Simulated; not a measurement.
The system is PbO (Litharge).

```
Pb O
1.0
     3.99000    0.00000    0.00000
     0.00000    3.99000    0.00000
     0.00000    0.00000    5.01000
Pb O
2 2
Direct
  0.50000 0.00000 0.76000
  0.00000 0.50000 0.24000
  0.50000 0.50000 0.00000
  0.00000 0.00000 0.00000
```

Base run:

| Item | Value |
| --- | --- |
| Program | unnamed code |
| Functional | HSE06 form with a typed share of exact exchange |
| Potentials or basis | built-in PAW |
| Cutoff | 420 eV (not typed: the program's choice for these potentials) |
| k mesh | 4 × 4 × 3 |
| Occupations | fermi-dirac, width 0.05 eV |
| Spin | no spin polarisation |

Its results: band gap on the k mesh 1.68 eV, indirect (least direct gap 2.99 eV); pressure -0.1 GPa; largest force 0.527 eV/Å.

**Question.** The run is repeated on the same cell with these changes: share of exact exchange from 0.2 to 0.15. What comes out?

**Answer.** Band gap on the k mesh 1.54 eV, indirect (least direct gap 2.76 eV); pressure 0.6 GPa; largest force 0.402 eV/Å.

Caveats: odd divisions of the mesh miss points on the zone boundary, where band edges often lie, so the gap on the mesh can be too wide; spin-orbit coupling is left out, which as a rule narrows the gap of such compounds by several tenths of an eV; the PAW data sets come from PBE, with cores solved anew for the run's functional, which leaves a small shift of forces and pressure; the thresholds are loose for stress.

A k mesh can miss the band edges.

Run times: of two timed runs behind this (inputs of 4 atoms), the shorter took 9 s of wall time and the longer 10 s, on 2 threads of AMD EPYC 9R45 (Zen 5). Launch command: `dft run input.yaml --threads 2 --pin off --max-ram 5632MiB --backend cpu --events-out ev --progress --plain --runs-dir out`. The hosts were shared, and the program was a development build.
